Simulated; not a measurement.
# AlNi2: convergence and cost

One table from this session's results is given with a row withheld; the runs are named, their logs left out.

Computed with an electronic-structure code (DFT r2SCAN, scalar-relativistic, plane waves, PAW for the base; runs at other levels say so in their headings and inputs, unless a step's input says otherwise).

1 further run of the same task is left out (set aside as unsound or not needed).

## Starting point

The structure is trigonal, space group P-3m1 (No. 164). Conventional cell: a = 3.974 Å, b = 3.974 Å, c = 4.904 Å, α = 90.00°, β = 90.00°, γ = 120.00°. Around Al (site symmetry 3m) lie 8 Ni at 2.37 to 2.48 Å. Ni (site symmetry 3m) is surrounded by 5 Al at 2.37 to 2.48 Å and 3 Ni at 2.47 Å. Around Ni (site symmetry -3m) lie 8 Ni at 2.45 to 2.47 Å and 6 Al at 2.75 Å. Ni (site symmetry -3m) is surrounded by 8 Ni at 2.45 to 2.77 Å and 6 Al at 2.48 Å.

Coordinates:

```
CELL_PARAMETERS angstrom
3.97400 0.00000 0.00000
-1.98700 3.44159 0.00000
0.00000 0.00000 4.90426
ATOMIC_POSITIONS crystal
Al 0.33333 0.66667 0.18987
Al 0.66667 0.33333 0.81013
Ni 0.33333 0.66667 0.68511
Ni 0.66667 0.33333 0.31489
Ni 0.00000 0.00000 0.50000
Ni 0.00000 0.00000 0.00000
```

Source of the structure: the Materials Project (structure only). It is taken as it stands there.

## The base input

The input, input.yaml:

```yaml
crystal:
  lattice:
    - [3.9740030242, 0.0, 0.0]
    - [-1.9870015121, 3.4415875737, 0.0]
    - [0.0, 0.0, 4.90425882]
  atoms:
    - { symbol: Al, position: [0.33333333, 0.66666667, 0.18987406] }
    - { symbol: Al, position: [0.66666667, 0.33333333, 0.81012594] }
    - { symbol: Ni, position: [0.33333333, 0.66666667, 0.68511004] }
    - { symbol: Ni, position: [0.66666667, 0.33333333, 0.31488996] }
    - { symbol: Ni, position: [0.0, 0.0, 0.5] }
    - { symbol: Ni, position: [0.0, 0.0, 0.0] }
basis:
  ecutwfc: 500
kpoints:
  mp_grid: { grid: [12, 12, 8] }
hamiltonian:
  xc: r2scan
scf:
  occupations: { method: gaussian, width: 0.1 }
output:
  forces: true
  stress: true
  eigenvalues: true
  populations: true
  write_density: true
  write_potential: true
  elf: true
  volumetric_format: npy
```

Its results, from an earlier run: -4077.4821 eV/atom at zero smearing, pressure 0.65 GPa, largest force 0.010 eV/Å, no gap on the mesh, in 12 SCF cycles and 34 s.

Set-up of the first run:

The input, input.yaml:

```yaml
crystal:
  lattice:
    - [3.9740030242, 0.0, 0.0]
    - [-1.9870015121, 3.4415875737, 0.0]
    - [0.0, 0.0, 4.90425882]
  atoms:
    - { symbol: Al, position: [0.3333333333, 0.6666666667, 0.18987406] }
    - { symbol: Al, position: [0.6666666667, 0.3333333333, 0.81012594] }
    - { symbol: Ni, position: [0.3333333333, 0.6666666667, 0.68511004] }
    - { symbol: Ni, position: [0.6666666667, 0.3333333333, 0.31488996] }
    - { symbol: Ni, position: [0.0, 0.0, 0.5] }
    - { symbol: Ni, position: [0.0, 0.0, 0.0] }
basis:
  ecutwfc: 420
kpoints:
  mp_grid: { grid: [12, 12, 8] }
hamiltonian:
  xc: lda
scf:
  occupations: { method: gaussian, width: 0.1 }
output:
  forces: true
  stress: true
  eigenvalues: true
```

Started as:

```console
> dft run input.yaml --threads 1 --pin off --max-ram 2560MiB --backend cpu --events-out ev --progress --plain --runs-dir out
```

Steps of the session up to this table: Functional: LDA; Functional: PBE; Functional set to PBEsol.

One of the session's tables, all rows but one given; the rest of the session is left out.

It belongs to the step «The sweep of the functional side by side». 

| functional | largest force (eV/Å) |
| --- | --- |
| r2SCAN | 0.010 |
| LDA | ? |
| PBE | 0.059 |
| PBEsol | 0.059 |

**Question.** Estimate the row for LDA.

The run gave: largest force (eV/Å): 0.107. In the column «largest force (eV/Å)» it is the highest.

Caveats from the session: Spin polarisation is off in the runs that give these values; a magnetic solution could lie lower.

Wall time of the runs with 6 atoms in the input, where recorded: PBE single point, 9.5 s; LDA single point, 9.6 s; PBEsol single point, 9.9 s; r2SCAN single point, 56 s. They ran on one thread of Intel Xeon 6975P-C (Granite Rapids) or Intel Xeon Platinum 8488C (Sapphire Rapids). The times give a sense of scale, and aren't a controlled comparison. The hosts were shared, so the times are rough. The program was a development build.
